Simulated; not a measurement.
The system is AlCu3.

```
CELL_PARAMETERS angstrom
3.63738 0.00000 0.00000
0.00000 3.63738 0.00000
0.00000 0.00000 3.63738
ATOMIC_POSITIONS crystal
Cu 0.00000 0.50000 0.50000
Cu 0.50000 0.00000 0.50000
Cu 0.50000 0.50000 0.00000
Al 0.00000 0.00000 0.00000
```

The cell comes from a database or a generator and needn't be the stable form of this composition.

Base run:

```yaml
Program: an electronic-structure code
Functional: LDA
Potentials_or_basis: all-electron LAPW, scalar-relativistic
Cutoff: 269 eV (chosen from the basis error)
Basis_error_allowed: 0.002 eV/atom
k_mesh: 7 × 7 × 7
Occupations: fermi-dirac, width 0.05 eV
Spin: no spin polarisation
```

Its results: pressure -6.2 GPa.

The run is repeated on the same cell with these changes: functional from LDA to r2SCAN. What comes out?

Pressure 0.4 GPa.

Timing: of two timed runs behind this (inputs of 4 atoms), the shorter took 16 s of wall time and the longer 22 s, on 2 threads of Intel Xeon Platinum 8259CL (Skylake/Cascade Lake). The hosts were shared, so the times are rough. The program was a development build.
